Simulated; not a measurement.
## NbRu: equation of state with LDA

NbRu:

```
Ru Nb
1.0
     3.00000    0.00000    0.00000
     0.00000    3.00000    0.00000
     0.00000    0.00000    3.38000
Ru Nb
1 1
Direct
  0.50000 0.50000 0.50000
  0.00000 0.00000 0.00000
```

```
Program             : unnamed code
Task                : equation of state
Functional          : LDA
Potentials or basis : built-in PAW
Cutoff              : 420 eV
Density cutoff      : 1680 eV
k mesh              : 9 × 9 × 8
Occupations         : fermi-dirac, width 0.05 eV
Spin                : no spin polarisation
```

- Equilibrium volume: 15.19 Å³/atom
- Bulk modulus at fixed shape and positions: 266 GPa
- Pressure derivative of the bulk modulus: 4.2

Energy against volume, from the lowest point:
| volume (Å³/atom) | energy (meV/atom) |
| --- | --- |
| 14.297 | 47.88 |
| 14.602 | 19.95 |
| 14.906 | 4.40 |
| 15.210 | 0.00 |
| 15.514 | 5.64 |
| 15.818 | 20.34 |
| 16.123 | 43.19 |

All runs of the series together: 11 s on 2 threads of Intel(R) Xeon(R) Processor @ 2.70GHz (shared host).

Caveat: the cell was scaled at fixed shape and fractional positions, which overstates the stiffness of a crystal with free parameters, most of all of layers and chains.
